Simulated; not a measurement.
Cl in its lowest state found on the top face of a (001) slab of Ta$_{2}$C (P-3m1 (No. 164)), 6 planes, outer planes Ta (top) and Ta (bottom); 1 a cell of 33.51 Å², its atoms last:

```
CELL_PARAMETERS angstrom
6.22033 0.00000 0.00000
-3.11016 5.38696 0.00000
0.00000 0.00000 26.44867
ATOMIC_POSITIONS crystal
Ta 0.33333 0.16667 0.32138
Ta 0.33333 0.66667 0.32138
Ta 0.83333 0.16667 0.32138
Ta 0.83333 0.66667 0.32138
C 0.00000 0.00000 0.36876
C 0.00000 0.50000 0.36876
C 0.50000 0.00000 0.36876
C 0.50000 0.50000 0.36876
Ta 0.16667 0.33333 0.41614
Ta 0.16667 0.83333 0.41614
Ta 0.66667 0.33333 0.41614
Ta 0.66667 0.83333 0.41614
Ta 0.33374 0.16687 0.50976
Ta 0.33333 0.66667 0.51044
Ta 0.83313 0.16687 0.50976
Ta 0.83313 0.66626 0.50976
C 0.00000 0.00000 0.55387
C 0.00007 0.50004 0.55757
C 0.49996 0.99993 0.55757
C 0.49996 0.50004 0.55757
Ta 0.16100 0.32200 0.60238
Ta 0.16100 0.83900 0.60238
Ta 0.66667 0.33333 0.60200
Ta 0.67800 0.83900 0.60238
Cl 0.33333 0.66667 0.67048
```

Level of theory: DFT r2SCAN, scalar-relativistic, plane waves, PAW. Plane waves to 500 eV, a k mesh through Γ of 6×6×1 on the computed 25-atom cell and Gaussian smearing (0.10 eV); no spin polarisation. A dipole correction removes the field between periodic images along c.

The clean top face has a work function of 4.91 eV. Adsorption changes the slab's dipole along +c by Δp = +0.1103 e·Å a cell (+0.53 D an adsorbate).

Task: What change of work function does the Helmholtz equation give?

Result: A sheet of dipoles makes a step in an electron's potential energy of −e·Δp/(ε0·A), and e/ε0 = 180.95 eV·Å for Δp in e·Å: −180.95 × (0.1103)/33.51 = -0.60 eV. This is the change of φ(top) − φ(bottom). If the bottom face is unmoved, φ(top) becomes 4.32 eV.

Task: How does that compare with the calculation?

Result: φ(top) changes by -0.60 eV and φ(bottom) by 0.00 eV, so their difference changes by -0.60 eV. The bottom face hardly moves.

Task: What does the sign say about the electrons?

Result: The change of dipole points out of the surface, so the work function falls. Electrons move towards the slab, or their spill-out is pushed back. Δp also holds the adsorbate's own dipole and the moves of the surface atoms, so it isn't a charge transfer alone.

Spin-orbit coupling is left out, which matters for the bands of heavy elements. Spin polarisation was left out, and a magnetic state may lie lower.

Cost: 3 runs of about 100 core-minutes in all, on AMD EPYC 7R43 (Zen 3) (shared hosts).